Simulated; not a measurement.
## YbNi2B2C: single point with PBE

Crystal: YbNi2B2C.

```
Yb Ni C B
1.0
    -1.79269    1.79269    5.00922
     1.79269   -1.79269    5.00922
     1.79269    1.79269   -5.00922
Yb Ni C B
1 2 1 2
Direct
  0.00000 0.00000 0.00000
  0.25000 0.75000 0.50000
  0.75000 0.25000 0.50000
  0.50000 0.50000 0.00000
  0.64602 0.64602 0.00000
  0.35398 0.35398 0.00000
```

The cell is a database's computed one.

* Program: an electronic-structure code
* Task: single point
* Functional: PBE
* Potentials or basis: built-in PAW
* Cutoff: 420 eV (not typed: the program's choice for these potentials)
* k mesh: 8 × 8 × 8
* Occupations: fermi-dirac, width 0.05 eV
* Spin: non-collinear spin, random start
* Starting moments: [[-0.133, 0.473, 0.268], [-1.007, -0.005, 0.084], [0.56, 0.786, 0.33], [0.0, -0.0, 0.0], [0.0, 0.0, 0.0], [-0.0, -0.0, -0.0]] μB

```json
{
  "Pressure": "1.4 GPa",
  "Largest force": "0.400 eV/Å",
  "Band gap on the k mesh": "none (metal or under the smearing width)",
  "Net moment": "0.00 μB per cell",
  "Absolute moment": "0.00 μB per cell"
}
```

Forces in eV/Å, atoms in the order of the input:
```
Yb   0.000  0.000  0.000
Ni   0.000  0.000  0.000
Ni   0.000  0.000  0.000
C    0.000  0.000  0.000
B    0.000  0.000  0.400
B    0.000  0.000 -0.400
```

Stress tensor (GPa, compression positive):
```
-1.46  0.00  0.00
 0.00 -1.46  0.00
 0.00  0.00  7.26
```

Levels at points of the mesh, in eV from the Fermi level:
| k point | band 67 | band 68 | band 69 | band 70 | band 71 | band 72 | band 73 | band 74 |
| --- | --- | --- | --- | --- | --- | --- | --- | --- |
| (0.00, 0.00, 0.00) | -0.32 | -0.32 | 0.17 | 0.17 | 0.17 | 0.17 | 0.70 | 0.70 |
| (0.00, 0.00, -0.50) | -0.34 | -0.34 | -0.32 | -0.32 | -0.29 | -0.29 | 0.05 | 0.05 |
| (0.00, -0.50, 0.00) | -0.32 | -0.32 | -0.31 | -0.31 | 1.36 | 1.36 | 2.32 | 2.32 |
| (-0.50, -0.50, -0.50) | -0.15 | -0.15 | -0.15 | -0.15 | 1.45 | 1.45 | 2.71 | 2.71 |

Moments on the atoms (μB; x, y, z):
```
Yb  0.00 0.00 0.00
Ni  0.00 0.00 0.00
Ni  0.00 0.00 0.00
C   0.00 0.00 0.00
B   0.00 0.00 0.00
B   0.00 0.00 0.00
```

It took 4.1 min on 2 threads of Arm Neoverse V1, with other jobs on the host, peak memory 1 GiB.

Caveat: spin-orbit coupling is left out, which moves the levels of the heavy elements; without U or exact exchange the f levels are misplaced, which can close gaps and shift moments and volumes; the starting moments weren't kept. The state reached can hang on the start; a lower one may exist.
